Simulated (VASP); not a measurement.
Write the native input for VASP 6.6.1 that does the following.

```
Task                               : single point
Functional                         : HSE(alpha, omega)
Potentials or basis                : VASP PAW PBE potentials, release 64 (K_sv, S)
Cutoff                             : 520 eV
k mesh                             : 3 × 3 × 3
Occupations                        : fermi-dirac, width 0.05 eV
Spin                               : no spin polarisation
Screening parameter                : 0.1
Grid for exact exchange (PRECFOCK) : Fast
Further INCAR settings             : ALGO = Normal; EDIFF = 1e-07
```

Crystal: K2S.

```xyz
3
Lattice="0.0000 3.7069 3.7069 3.7069 0.0000 3.7069 3.7069 3.7069 0.0000" Properties=species:S:1:pos:R:3 pbc="T T T"
K     1.8535    1.8535    1.8535
K     5.5604    5.5604    5.5604
S     0.0000    0.0000    0.0000
```

The cell is a database's computed one.

The input as run:

POSCAR

```
K2S
1.0
    0.0000000000      3.7069394613      3.7069394613
    3.7069394613      0.0000000000      3.7069394613
    3.7069394613      3.7069394613      0.0000000000
K S
2 1
Direct
    0.2500000000      0.2500000000      0.2500000000
    0.7500000000      0.7500000000      0.7500000000
    0.0000000000      0.0000000000      0.0000000000
```

INCAR.step1

```
ALGO = Normal
EDIFF = 1E-5
ENCUT = 520
GGA = PE
ISIF = 2
ISMEAR = -1
LASPH = True
LCHARG = False
LREAL = False
LWAVE = True
NELM = 60
PREC = Accurate
SIGMA = 0.05
```

INCAR.step2

```
AEXX = 0.25
ALGO = Normal
EDIFF = 1E-7
ENCUT = 520
GGA = PE
HFSCREEN = 0.1
ISIF = 2
ISMEAR = -1
ISTART = 1
LASPH = True
LCHARG = False
LHFCALC = True
LREAL = False
LWAVE = False
NELM = 60
PREC = Accurate
PRECFOCK = Fast
SIGMA = 0.05
```

KPOINTS

```
k-points
0
Gamma
  3 3 3
```

Potentials or basis: VASP PAW PBE potentials, release 64 (K_sv, S).

Run with:

```console
$ cat potpaw_PBE.64/K_sv/POTCAR potpaw_PBE.64/S/POTCAR > POTCAR
$ cp INCAR.step1 INCAR
$ mpirun -np 1 vasp_std > vasp.out
$ cp INCAR.step2 INCAR
$ mpirun -np 1 vasp_std > vasp.out
```

Results of the run:

```
Pressure               : 0.0 GPa
Band gap on the k mesh : 3.67 eV, indirect (least direct gap 3.83 eV)
```

Caveat: the k mesh is coarse (spacing up to 0.49 Å⁻¹), so the values aren't converged, least of all with exact exchange; the PAW data sets were made with another functional, which shifts forces and pressure a little; an odd mesh through Γ misses points on the zone boundary, where band edges often lie.

Run time: 2.2 min on 1 thread of Intel(R) Xeon(R) Platinum 8488C (Sapphire Rapids) (shared host), peak memory 0.33 GiB.
